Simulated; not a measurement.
**NbRh: relaxation by PAW and LAPW**

Where does NbRh settle (atoms shaken by about 0.15 Å, then relaxed with the cell), by PAW and LAPW? Both runs start alike, so that frozen cores can be judged against all electrons.

Method: DFT r²SCAN, scalar-relativistic.

## (1) The structure to begin with

It takes space group P1 (No. 1, triclinic). The conventional cell has a = 2.842 Å, b = 2.842 Å, c = 3.809 Å, α = 90.00°, β = 90.00°, γ = 90.00°. Nb (site symmetry 1) is surrounded by 8 Rh at 2.57 to 2.97 Å and 4 Nb at 2.84 Å. Around Rh (site symmetry 1) lie 8 Nb at 2.57 to 2.97 Å and 4 Rh at 2.84 Å.

Coordinates:

```cif
data_structure
_symmetry_space_group_name_H-M 'P1'
_symmetry_Int_Tables_number 1
_cell_length_a 2.8420
_cell_length_b 2.8420
_cell_length_c 3.8090
_cell_angle_alpha 90.000
_cell_angle_beta 90.000
_cell_angle_gamma 90.000
_cell_volume 30.77
loop_
_atom_site_label
_atom_site_type_symbol
_atom_site_symmetry_multiplicity
_atom_site_Wyckoff_symbol
_atom_site_fract_x
_atom_site_fract_y
_atom_site_fract_z
_atom_site_occupancy
Nb1 Nb 1 a 0.03222 0.97499 0.04362 1
Rh1 Rh 1 a 0.48086 0.48822 0.50177 1
```

The file gives the conventional cell by its symmetry; the runs use the cell typed in the input.

Atoms are numbered in the order of the input: Nb1, Rh2.

## (2) PAW with frozen cores

The input, input.yaml:

```yaml
crystal:
  lattice:
    - [2.842, 0.0, 0.0]
    - [0.0, 2.842, 0.0]
    - [0.0, 0.0, 3.809]
  atoms:
    - { symbol: Nb, position: [0.03221557, -0.0250067, 0.04361843] }
    - { symbol: Rh, position: [0.48085899, 0.48822124, 0.50176765] }
kpoints:
  mp_grid: { grid: [8, 8, 6] }
scf:
  occupations: { method: fermi_dirac, width: 0.05 }
hamiltonian:
  xc: r2scan
  pseudopotentials: { kind: paw }
output:
  forces: true
  stress: true
  efg: { contact_densities: true }
  write_density: true
  write_potential: true
  elf: true
  volumetric_format: npy
relax:
  f_tol: 0.01
  max_steps: 80
  cell: {}
```

Started as:

```
dft run input.yaml --threads 1 --pin off --max-ram 2048MiB --backend cpu --events-out ev --progress --plain --runs-dir out
```

Standard output (excerpt; [...] marks lines left out):

```text
Nb, Rh: output.efg is read without spin–orbit coupling, which moves field gradients at and beside such atoms by some per cent and up to a factor of two; PAW files take it under magnetization.noncollinear and magnetization.spin_orbit
[...]
Pseudopotentials: kind: paw
Pseudopotential: Nb, paw, valence charge 13, recommended cutoff 500 eV (meta_gga)
Pseudopotential: Rh, paw, valence charge 17, recommended cutoff 500 eV (meta_gga)
Functional definition: r2SCAN
[...]
Crystal: 2 atoms, lattice volume = 30.765 Å³
Basis set: ecut = 500 eV, 773 PW (Γ), exchange–correlation on 96×96×120 points (64 copies of the dense FFT grid, shifted against one another)
Bands: 19, of which v1, the nominal top of the filled ones, is band 15 counted from 1 (14 counted from 0)
Symmetry: 1 space group operations
Space group: P1 (ITA 1), of the structure as read, at distance tolerance 3.1e-5 Å
k-points: 196 of 384 (time reversal used)
[...]
SCF iter   1: F=—  HF=-10979.665223 eV  |F-HF|=—  |Δ(HF+E_count)|=         —  Δρ=2.13e-2  dr2=2.63e-1  dr2_τ=3.66e-2  ethr=1.77e-3  ⟨swp⟩=5.3  Hψ=15729  notcnv=0
[...]
relax step   1: F+E_penalty+E_count = -10979.63958748 eV  Δ(F+E_penalty+E_count) = +0.000e0 eV  max|allowed force component| = 1.434e0 eV/Å  Δτ_max = 0.0000 Å  P = +7.630 GPa  Ω = 30.765 Å³  (8 SCF iters, dr2 threshold 1.00e-7 eV, accepted)
[...]
relax step   2: F+E_penalty+E_count = -10979.78094066 eV  Δ(F+E_penalty+E_count) = -1.414e-1 eV  max|allowed force component| = 1.582e-1 eV/Å  Δτ_max = 0.1183 Å  P = -1.391 GPa  Ω = 31.538 Å³  energy of the carried Pulay correction = -3.501e-4 eV  (9 SCF iters, dr2 threshold 2.00e-7 eV, accepted)
[...]
relax step   3: F+E_penalty+E_count = -10979.80965016 eV  Δ(F+E_penalty+E_count) = -2.871e-2 eV  max|allowed force component| = 2.651e-2 eV/Å  Δτ_max = 0.0111 Å  P = -1.007 GPa  Ω = 31.380 Å³  energy of the carried Pulay correction = -2.789e-4 eV  (8 SCF iters, dr2 threshold 2.00e-7 eV, accepted)
[...]
SCF iter   7: F=-10979.812318 eV  HF=-10979.812318 eV  |F-HF|=3.60e-8  |Δ(HF+E_count)|=   6.79e-9  Δρ=1.87e-5  dr2=9.76e-8  dr2_τ=4.51e-9  ethr=6.67e-10  ⟨swp⟩=7.4  Hψ=20999  notcnv=0
[...]
```

## (3) More of the same log: atoms shaken by about 0.15 Å, then relaxed with the cell

Output, continued:

```text
relax step   4: F+E_penalty+E_count = -10979.81231832 eV  Δ(F+E_penalty+E_count) = -2.668e-3 eV  max|allowed force component| = 1.332e-2 eV/Å  Δτ_max = 0.0020 Å  P = +0.714 GPa  Ω = 31.159 Å³  energy of the carried Pulay correction = -1.795e-4 eV  (7 SCF iters, dr2 threshold 2.00e-7 eV, accepted)
Crystal: 2 atoms, lattice volume = 31.251 Å³
iter 1 solved again at ethr=1.32e-6 eV; its pass at ethr=3.10e-3 eV (dr2=3.97e-4 eV) is discarded
SCF iter   1: F=—  HF=-10979.811506 eV  |F-HF|=—  |Δ(HF+E_count)|=         —  Δρ=9.74e-4  dr2=4.03e-4  dr2_τ=1.42e-3  ethr=1.32e-6  ⟨swp⟩=2.1  Hψ=19411  notcnv=0
preconditioner: auto → none  [metal: Δε(μ)=0.001 eV  Ē_g=5.459 eV  σ=0.050 eV  W_gap=0.00  n_scr=6 (ndim 8)  ℏωp=24.9 eV  f_vac=0.000  D(μ)=1.93/eV (n_scr^D=20)]
SCF iter   2: F=—  HF=-10979.812928 eV  |F-HF|=—  |Δ(HF+E_count)|=   1.42e-3  Δρ=2.19e-3  dr2=2.66e-3  dr2_τ=1.85e-4  ethr=1.32e-6  ⟨swp⟩=2.0  Hψ=6705  notcnv=0  recentre
SCF iter   3: F=—  HF=-10979.812586 eV  |F-HF|=—  |Δ(HF+E_count)|=   3.42e-4  Δρ=3.45e-4  dr2=1.31e-5  dr2_τ=1.49e-6  ethr=1.32e-6  ⟨swp⟩=2.0  Hψ=5104  notcnv=0
SCF iter   4: F=—  HF=-10979.812590 eV  |F-HF|=—  |Δ(HF+E_count)|=   3.78e-6  Δρ=1.91e-4  dr2=2.85e-6  dr2_τ=7.81e-7  ethr=4.35e-8  ⟨swp⟩=2.5  Hψ=5556  notcnv=0
SCF iter   5: F=—  HF=-10979.812593 eV  |F-HF|=—  |Δ(HF+E_count)|=   3.24e-6  Δρ=3.98e-5  dr2=3.12e-7  dr2_τ=5.23e-8  ethr=9.49e-9  ⟨swp⟩=2.1  Hψ=5661  notcnv=0
SCF iter   6: F=-10979.812593 eV  HF=-10979.812593 eV  |F-HF|=3.08e-8  |Δ(HF+E_count)|=   1.08e-7  Δρ=1.39e-5  dr2=5.77e-8  dr2_τ=3.14e-9  ethr=6.67e-10  ⟨swp⟩=7.9  Hψ=22311  notcnv=0
SCF 5 converged in 6 iterations: F = -10979.812593 eV  dr2 = 5.77e-8
relax step   5: F+E_penalty+E_count = -10979.81259306 eV  Δ(F+E_penalty+E_count) = -2.747e-4 eV  max|allowed force component| = 8.749e-4 eV/Å  Δτ_max = 0.0018 Å  P = +0.019 GPa  Ω = 31.251 Å³  energy of the carried Pulay correction = -2.212e-4 eV  (6 SCF iters, dr2 threshold 2.00e-7 eV, accepted)
Crystal: 2 atoms, lattice volume = 31.254 Å³
iter 1 solved again at ethr=1.19e-8 eV; its pass at ethr=3.10e-3 eV (dr2=3.56e-6 eV) is discarded
SCF iter   1: F=—  HF=-10979.812523 eV  |F-HF|=—  |Δ(HF+E_count)|=         —  Δρ=1.58e-4  dr2=2.95e-6  dr2_τ=8.02e-5  ethr=1.19e-8  ⟨swp⟩=3.1  Hψ=21174  notcnv=0
preconditioner: auto → none  [metal: Δε(μ)=0.012 eV  Ē_g=5.453 eV  σ=0.050 eV  W_gap=0.06  n_scr=6 (ndim 8)  ℏωp=24.9 eV  f_vac=0.000  D(μ)=1.93/eV (n_scr^D=20)]
SCF iter   2: F=—  HF=-10979.812602 eV  |F-HF|=—  |Δ(HF+E_count)|=   7.95e-5  Δρ=1.27e-4  dr2=4.68e-6  dr2_τ=3.52e-7  ethr=9.84e-9  ⟨swp⟩=2.0  Hψ=6730  notcnv=0
SCF iter   3: F=—  HF=-10979.812603 eV  |F-HF|=—  |Δ(HF+E_count)|=   4.87e-7  Δρ=1.10e-4  dr2=4.28e-6  dr2_τ=3.17e-7  ethr=9.84e-9  ⟨swp⟩=2.0  Hψ=5093  notcnv=0
SCF iter   4: F=—  HF=-10979.812603 eV  |F-HF|=—  |Δ(HF+E_count)|=   1.64e-9  Δρ=4.41e-5  dr2=2.00e-7  dr2_τ=5.08e-8  ethr=9.84e-9  ⟨swp⟩=2.0  Hψ=4463  notcnv=0
SCF iter   5: F=—  HF=-10979.812603 eV  |F-HF|=—  |Δ(HF+E_count)|=   2.24e-7  Δρ=1.44e-5  dr2=2.27e-8  dr2_τ=2.63e-9  ethr=6.68e-10  ⟨swp⟩=2.1  Hψ=5588  notcnv=0
SCF iter   6: F=-10979.812603 eV  HF=-10979.812603 eV  |F-HF|=2.53e-10  |Δ(HF+E_count)|=   2.30e-8  Δρ=3.99e-6  dr2=3.14e-9  dr2_τ=1.64e-10  ethr=5.86e-11  ⟨swp⟩=7.0  Hψ=20223  notcnv=0
SCF 6 converged in 6 iterations: F = -10979.812603 eV  dr2 = 3.14e-9
relax step   6: F+E_penalty+E_count = -10979.81260291 eV  Δ(F+E_penalty+E_count) = -9.859e-6 eV  max|allowed force component| = 4.987e-5 eV/Å  Δτ_max = 0.0001 Å  P = +0.000 GPa  Ω = 31.254 Å³  energy of the carried Pulay correction = -2.224e-4 eV  (6 SCF iters, dr2 threshold 1.76e-8 eV, accepted)
Initial wavefunctions: pseudopotential atomic-orbital guess (no wavefunctions were taken with the density)
iter 1 solved again at ethr=4.09e-8 eV; its pass at ethr=3.10e-3 eV (dr2=1.23e-5 eV) is discarded
SCF iter   1: F=—  HF=-10979.812625 eV  |F-HF|=—  |Δ(HF+E_count)|=         —  Δρ=3.97e-4  dr2=1.16e-6  dr2_τ=8.30e-7  ethr=4.09e-8  ⟨swp⟩=3.4  Hψ=26545  notcnv=0
preconditioner: auto → none  [metal: Δε(μ)=0.013 eV  Ē_g=5.453 eV  σ=0.050 eV  W_gap=0.06  n_scr=6 (ndim 8)  ℏωp=24.9 eV  f_vac=0.000  D(μ)=1.93/eV (n_scr^D=20)]
SCF iter   2: F=—  HF=-10979.812771 eV  |F-HF|=—  |Δ(HF+E_count)|=   1.47e-4  Δρ=2.06e-4  dr2=2.23e-6  dr2_τ=5.05e-6  ethr=3.88e-9  ⟨swp⟩=2.0  Hψ=5115  notcnv=0
SCF iter   3: F=—  HF=-10979.812801 eV  |F-HF|=—  |Δ(HF+E_count)|=   3.01e-5  Δρ=1.54e-4  dr2=2.56e-6  dr2_τ=2.61e-6  ethr=3.88e-9  ⟨swp⟩=2.0  Hψ=5202  notcnv=0
SCF iter   4: F=—  HF=-10979.812830 eV  |F-HF|=—  |Δ(HF+E_count)|=   2.80e-5  Δρ=1.67e-5  dr2=1.37e-8  dr2_τ=2.65e-8  ethr=3.88e-9  ⟨swp⟩=2.0  Hψ=5074  notcnv=0
SCF iter   5: F=—  HF=-10979.812830 eV  |F-HF|=—  |Δ(HF+E_count)|=   3.15e-7  Δρ=4.01e-6  dr2=4.94e-9  dr2_τ=4.11e-10  ethr=4.56e-11  ⟨swp⟩=2.0  Hψ=5705  notcnv=0
SCF iter   6: F=—  HF=-10979.812830 eV  |F-HF|=—  |Δ(HF+E_count)|=   3.84e-9  Δρ=1.01e-6  dr2=3.56e-10  dr2_τ=2.85e-11  ethr=1.65e-11  ⟨swp⟩=2.0  Hψ=5083  notcnv=0
SCF iter   7: F=—  HF=-10979.812830 eV  |F-HF|=—  |Δ(HF+E_count)|=  8.00e-11  Δρ=3.72e-7  dr2=2.62e-11  dr2_τ=2.18e-12  ethr=1.19e-12  ⟨swp⟩=2.0  Hψ=5370  notcnv=0
SCF iter   8: F=-10979.812830 eV  HF=-10979.812830 eV  |F-HF|=3.64e-12  |Δ(HF+E_count)|=  1.82e-11  Δρ=8.75e-8  dr2=1.50e-12  dr2_τ=3.34e-13  ethr=1.00e-12  ⟨swp⟩=5.0  Hψ=14808  notcnv=0
SCF 7 converged in 8 iterations: F = -10979.812830 eV  dr2 = 1.50e-12
relax step   7: F+E_penalty+E_count = -10979.81282982 eV  Δ(F+E_penalty+E_count) = -2.269e-4 eV  max|allowed force component| = 4.671e-5 eV/Å  Δτ_max = 0.0000 Å  P = +0.007 GPa  Ω = 31.254 Å³  stress off target by 9.77e-3 GPa  SCF on the basis re-selected at this cell (its energy is not comparable with the rows above)  (8 SCF iters)
basis re-selected at this cell: Δ(F+E_penalty+E_count) = -2.269e-4 eV, ΔP = +0.007 GPa vs the last step (what re-selecting the basis moved, of the pressure what is left beyond the Pulay correction that the steps carried, after the strain that the cell walked since its last selection, with what the two solves' SCF thresholds leave and, on support functions, any second-order correction that the steps lacked; it is no measure of the basis error at this ecutwfc). This SCF's stress stands 9.77e-3 GPa from its target on what of the cell is left free (relax.cell.stress_tol is 5.00e-2 GPa) and its largest allowed force component is 4.67e-5 eV/Å (relax.f_tol is 1.00e-2 eV/Å): within both
SCF converged after 8 iterations
Free energy (F): -10979.812830 eV
Harris-Foulkes:  -10979.812830 eV  (|F-HF|=3.64e-12)
Internal energy: -10979.797619 eV  (E = F + TS)
E sigma→0 (E₀):  -10979.805225 eV
Entropy (-TS):   -0.015211 eV (-7.605 meV/atom)
Fermi energy:    20.225029 eV
--- Per-component energies (eV) ---
  E_band       = -187.653523
  E_kinetic    = 967.858050
  E_local      = -2393.792175  (includes V_loc(G=0)·N_el)
  E_nonlocal   = 473.268686
  E_hartree    = 831.781021
  E_xc         = -387.352201
  E_vxc        = -552.482196  (∫ρ·V_xc dr)
  E_paw        = -6694.059027  (= ΣΔE_a)
  E_vpaw       = -382.514335  (= ΣTr[D̂ρ^β])
  E_aug_tail   = 0.000644  (compensation charges beyond the density's cutoff)
  E_vtau       = 36.445793  (kinetic-family band-sum trace: ∫τ·v_τ [+ j·A + Jᵃ·Aᵃ] dr)
  E_ewald      = -3776.940228
  E_core_change = -0.562390  (= ΣΔE_core)
  E_smearing   = -0.015211  (= −TS)
  E_closure    = 0.000000  (closes the sum)
  Σ components = -10979.812830   (vs F -10979.812830, Δ=0.00e0)
--- Forces (eV/Å), atoms counted from 1 ---
  atom   1  Nb    -0.00004714     0.00001754    -0.00004006
  atom   2  Rh     0.00004627    -0.00001631     0.00004405
  max |Σ_I F_I| component: 3.99e-6 eV/Å
--- Stress (GPa, compression-positive) ---
        0.005420      -0.003727      -0.000024
       -0.003727       0.005689       0.000050
       -0.000024       0.000050       0.009766
  P = ⅓ Tr σ = 0.0070 GPa (0.070 kbar)
--- PAW observables at the nuclei: V_zz in 10²¹ V/m², potentials from the cell's mean, atoms counted from 1 ---
  atom   1  Nb V_zz =    -1.151417   η = 0.0005   by run symmetry: allowed
            electrostatic potential = -6146.118792 V   contact ρ = 540536.905455 e/Å³
  atom   2  Rh V_zz =    +5.607717   η = 0.0005   by run symmetry: allowed
            electrostatic potential = -7027.592206 V   contact ρ = 789363.912941 e/Å³
--- Band table (eV; the first three rows and the last of 196) ---
  k-point 0: bands = ["-60.5088", "-36.5389", "-27.6749", "-27.4542", "-27.4542", "-11.8865", "-11.3466", "-11.3464", "12.8528", "14.5670", "15.0744", "17.8695", "17.8708", "19.2611", "19.4355", "21.4951", "24.4583", "24.4594", "24.8051"]
  k-point 1: bands = ["-60.5087", "-36.5400", "-27.6721", "-27.4539", "-27.4538", "-11.9120", "-11.3484", "-11.3482", "13.2682", "14.8068", "15.2475", "18.0130", "18.0141", "18.9205", "19.4743", "21.0270", "23.8503", "23.8510", "23.8746"]
  k-point 2: bands = ["-60.5085", "-36.5422", "-27.6663", "-27.4532", "-27.4531", "-11.9624", "-11.3519", "-11.3517", "14.3561", "15.3596", "15.7068", "18.1487", "18.3606", "18.3612", "19.5551", "19.6989", "22.3767", "22.7684", "22.7685"]
  k-point 195: bands = ["-60.4702", "-36.3073", "-27.6570", "-27.6569", "-27.6297", "-12.2151", "-12.2150", "-11.7460", "15.9428", "16.6742", "16.8760", "16.8765", "18.2485", "18.2496", "18.8696", "20.8176", "23.1805", "26.2659", "29.2366"]
--- Relaxed structure (6 steps of the walk, 6 accepted, 1 SCFs on fresh bases) ---
  F+E_penalty+E_count = -10979.81282982 eV   max|allowed force component| = 4.671e-5 eV/Å   (the final SCF, on the basis selected at the relaxed cell)
  cell:  # Å, volume = 31.2540 Å³
    - [2.8585868606199507, 0.00018492037401650606, 3.5554596474011103e-7]
    - [0.00018492037401650606, 2.8585827102227683, -7.826818247567674e-7]
    - [4.7652166773226003e-7, -1.0489919319136266e-6, 3.8247480009830737]
  atoms:
    - { symbol: Nb, position: [0.0065392261493354325, -0.018393414554639866, 0.022693747931562466] }
    - { symbol: Rh, position: [0.5065353338506646, 0.4816079545546401, 0.5226923320684376] }
```

Run time: 2.9 min. Hardware: 1 thread of AMD EPYC 7R43 (Zen 3), shared host.

Step by step:

| step | energy from step 1 (eV/cell) | largest force component (eV/Å) | pressure (GPa) | volume (Å³) |
| --- | --- | --- | --- | --- |
| 1 | 0.0000 | 1.4341 | 7.63 | 30.77 |
| 2 | -0.1414 | 0.1582 | -1.39 | 31.54 |
| 3 | -0.1701 | 0.0265 | -1.01 | 31.38 |
| 4 | -0.1727 | 0.0133 | 0.71 | 31.16 |
| 5 | -0.1730 | 0.0009 | 0.02 | 31.25 |
| 6 | -0.1730 | 0.0001 | 0.00 | 31.25 |
| 7 | -0.1732 | 0.0000 | 0.01 | 31.25 |

Step 1 is the start. Step 7 repeats the geometry before on a plane-wave basis chosen anew for that cell, so the energy can jump there without any move; the table keeps such jumps.

| input's cell | before | after | change |
| --- | --- | --- | --- |
| a (Å) | 2.842 | 2.859 | +0.6 % |
| b (Å) | 2.842 | 2.859 | +0.6 % |
| c (Å) | 3.809 | 3.825 | +0.4 % |
| volume (Å³/atom) | 15.38 | 15.63 | +1.6 % |

The largest move, 0.11 Å, apart from the change of the cell, is shared by several atoms, Nb1 among them.

Density in a lattice plane of the grid's cell (edges 2.86 and 3.82 Å, at 0.482 of the third edge), which holds Rh.

Values in e/Å³, 12 rows by 8 columns:
```
 0.29  0.27  0.24  0.23  0.23  0.23  0.24  0.27
 0.26  0.27  0.30  0.36  0.39  0.36  0.30  0.27
 0.26  0.29  0.47  0.88  1.23  0.93  0.50  0.30
 0.28  0.37  1.10  3.78  5.68  4.10  1.29  0.40
 0.30  0.46  2.25  7.96 11.92  8.62  2.69  0.51
 0.31  0.48  2.65  9.28 14.02 10.05  3.16  0.54
 0.29  0.41  1.62  5.75  8.57  6.23  1.92  0.45
 0.27  0.32  0.67  1.89  2.86  2.04  0.75  0.34
 0.26  0.27  0.34  0.49  0.57  0.50  0.36  0.28
 0.27  0.27  0.26  0.27  0.28  0.27  0.26  0.26
 0.30  0.27  0.23  0.21  0.20  0.21  0.23  0.27
 0.31  0.28  0.22  0.20  0.19  0.20  0.22  0.27
```
Columns run along the first of these edges and rows up along the second, over one cell in 8 and 12 even steps from the bottom left corner. Atoms in the plane (fractional): Rh at (0.51, 0.52).

ELF in the same plane.

Ten even steps from '0' (0.22) to '9' (0.77):
```
111112222222221111
111222222222222221
222222111011122222
332221000000011223
332110112221100123
321001355665420012
210013678888641001
210025899999863001
210026899999963100
210026899999963100
210025899999863000
210014688888742001
321002356665421012
332100122222100122
332211000000011223
222222110001122222
112222222222222222
111112222222221111
111111222332211111
111111222332211111
```
Columns run along the first of these edges and rows up along the second, over one cell in 18 and 20 even steps from the bottom left corner. Atoms in the plane (fractional): Rh at (0.51, 0.52).

Both are smooth fields of the valence electrons: close to the nuclei they are not physical.

## (4) All-electron LAPW

input.yaml: that of step 2 with these lines changed.

```diff
@@ -14,3 +14,3 @@
   xc: r2scan
-  pseudopotentials: { kind: paw }
+  pseudopotentials: { kind: all_electron, lapw: { basis_error: 0.001 } }
 output:
@@ -18,7 +18,2 @@
   stress: true
-  efg: { contact_densities: true }
-  write_density: true
-  write_potential: true
-  elf: true
-  volumetric_format: npy
 relax:
```

Started as:

```
dft run input.yaml --threads 1 --pin off --max-ram 2048MiB --backend cpu --events-out ev --progress --plain --runs-dir out
```

Standard output (excerpt; [...] marks lines left out):

```text
[...]
LAPW: plane waves up to 9.003 Å⁻¹, error target 1.0e-3 eV per atom; small_component_spin mean_spin; Nb in spheres of 1.210 Å, 31 of its electrons in bands, Dirac shells []; Rh in spheres of 1.279 Å, 27 of its electrons in bands, Dirac shells []
[...]
Pseudopotentials: kind: all_electron
Pseudopotential: Nb, LAPW, valence charge 31, Koelling and Harmon's equation, gaussian nucleus
Pseudopotential: Rh, LAPW, valence charge 27, Koelling and Harmon's equation, gaussian nucleus
Functional definition: r2SCAN
[...]
Crystal: 2 atoms, lattice volume = 30.765 Å³
Basis set: ecut = 308.8246097926714 eV, 371 PW (Γ), exchange–correlation at level 3
Bands: 35, of which v1, the nominal top of the filled ones, is band 29 counted from 1 (28 counted from 0)
Symmetry: 1 space group operations
Space group: P1 (ITA 1), of the structure as read, at distance tolerance 3.1e-5 Å
[...]
the basis was enlarged: its passes take 3.0 MiB over the memory plan, 1 of 1 planned eigensolver slots
[...]
relax step   1: F+E_penalty+E_count = -234168.19450560 eV  Δ(F+E_penalty+E_count) = +0.000e0 eV  max|allowed force component| = 1.433e0 eV/Å  Δτ_max = 0.0000 Å  P = +7.668 GPa  Ω = 30.765 Å³  (11 SCF iters, accepted)
[...]
relax step   2: F+E_penalty+E_count = -234168.33632823 eV  Δ(F+E_penalty+E_count) = -1.418e-1 eV  max|allowed force component| = 1.546e-1 eV/Å  Δτ_max = 0.1181 Å  P = -1.461 GPa  Ω = 31.554 Å³  (9 SCF iters, accepted)
[...]
relax step   3: F+E_penalty+E_count = -234168.36492871 eV  Δ(F+E_penalty+E_count) = -2.860e-2 eV  max|allowed force component| = 2.623e-2 eV/Å  Δτ_max = 0.0108 Å  P = -0.970 GPa  Ω = 31.382 Å³  (8 SCF iters, accepted)
[...]
SCF iter   3: F=—  HF=-234168.367461 eV  |F-HF|=—  |Δ(HF+E_count)|=   1.36e-5  Δρ=3.76e-4  dr2=5.61e-5  dr2_τ=1.15e-4  ethr=1.40e-7  ⟨swp⟩=2.0  Hψ=20260  notcnv=0
```

## (5) The log goes on: atoms shaken by about 0.15 Å, then relaxed with the cell, LAPW in place of PAW files

The log, continued (excerpt; [...] marks lines left out):

```text
SCF iter   4: F=—  HF=-234168.367456 eV  |F-HF|=—  |Δ(HF+E_count)|=   5.44e-6  Δρ=1.90e-4  dr2=1.40e-5  dr2_τ=5.74e-6  ethr=9.68e-8  ⟨swp⟩=2.0  Hψ=20260  notcnv=0
[...]
relax step   4: F+E_penalty+E_count = -234168.36744184 eV  Δ(F+E_penalty+E_count) = -2.513e-3 eV  max|allowed force component| = 1.323e-2 eV/Å  Δτ_max = 0.0020 Å  P = +0.716 GPa  Ω = 31.165 Å³  (7 SCF iters, accepted)
[...]
relax step   6: F+E_penalty+E_count = -234168.36776998 eV  Δ(F+E_penalty+E_count) = -1.089e-5 eV  max|allowed force component| = 1.602e-4 eV/Å  Δτ_max = 0.0001 Å  P = -0.001 GPa  Ω = 31.260 Å³  (4 SCF iters, accepted)
[...]
--- Forces (eV/Å), atoms counted from 1 ---
  atom   1  Nb     0.00006563    -0.00002664     0.00012587
  atom   2  Rh    -0.00006889     0.00002556    -0.00015257
[...]
--- Stress (GPa, compression-positive) ---
        0.000002      -0.002418      -0.000034
       -0.002418       0.000359       0.000072
       -0.000034       0.000072      -0.000998
  P = ⅓ Tr σ = -0.0002 GPa (-0.002 kbar)
--- Relaxed structure (6 steps of the walk, 6 accepted, 1 SCFs on fresh bases) ---
  F+E_penalty+E_count = -234168.36776714 eV   max|allowed force component| = 1.392e-4 eV/Å   (the final SCF, on the basis selected at the relaxed cell)
  cell:  # Å, volume = 31.2605 Å³
    - [2.85877723879901, 0.00016311864496246174, 5.079654624240883e-7]
    - [0.00016311864496246174, 2.8587672418642422, -1.1786159585181346e-6]
    - [6.808024089983648e-7, -1.5796439781828202e-6, 3.8250419699130593]
  atoms:
    - { symbol: Nb, position: [0.006534237440453153, -0.018391245995534697, 0.022691826902735274] }
    - { symbol: Rh, position: [0.5065403225595468, 0.4816057859955347, 0.5226942530972648] }
```

It took 10 min on 1 thread of AMD EPYC 7R43 (Zen 3), shared host.

The steps of the relaxation:

| step | energy from step 1 (eV/cell) | largest force component (eV/Å) | pressure (GPa) | volume (Å³) |
| --- | --- | --- | --- | --- |
| 1 | 0.0000 | 1.4334 | 7.67 | 30.77 |
| 2 | -0.1418 | 0.1546 | -1.46 | 31.55 |
| 3 | -0.1704 | 0.0262 | -0.97 | 31.38 |
| 4 | -0.1729 | 0.0132 | 0.72 | 31.17 |
| 5 | -0.1733 | 0.0007 | 0.02 | 31.26 |
| 6 | -0.1733 | 0.0002 | 0.00 | 31.26 |
| 7 | -0.1733 | 0.0001 | 0.00 | 31.26 |

Step 1 is the start. Step 7 repeats the geometry before on a plane-wave basis chosen anew for that cell, so the energy can jump there without any move; the table keeps such jumps.

| input's cell | before | after | change |
| --- | --- | --- | --- |
| a (Å) | 2.842 | 2.859 | +0.6 % |
| b (Å) | 2.842 | 2.859 | +0.6 % |
| c (Å) | 3.809 | 3.825 | +0.4 % |
| volume (Å³/atom) | 15.38 | 15.63 | +1.6 % |

The largest move, 0.11 Å, apart from the change of the cell, is shared by several atoms, Nb1 among them.

## (6) Results

| quantity | value |
| --- | --- |
| PAW: cell | a = 2.859 Å, b = 2.859 Å, c = 3.825 Å, α = 90.00°, β = 90.00°, γ = 89.99° |
| PAW: volume | 15.627 Å³/atom |
| PAW: energy gained | 86.5 meV/atom |
| PAW: accepted moves | 5 |
| PAW: space group | P1 → P4/mmm |
| LAPW: cell | a = 2.859 Å, b = 2.859 Å, c = 3.825 Å, α = 90.00°, β = 90.00°, γ = 89.99° |
| LAPW: volume | 15.630 Å³/atom |
| LAPW: energy gained | 86.6 meV/atom |
| LAPW: accepted moves | 5 |
| LAPW: space group | P1 → P4/mmm |

In words: By PAW the volume changes by +1.6 % in 5 moves, and the energy falls by 86.5 meV/atom. PAW's final volume lies -0.02 % from LAPW's, and its energy gain differs from LAPW's by -0.1 meV/atom. LAPW took about 4 times as long as PAW (10 min against 2.9 min, on a shared host and with the outputs that each input asks for).
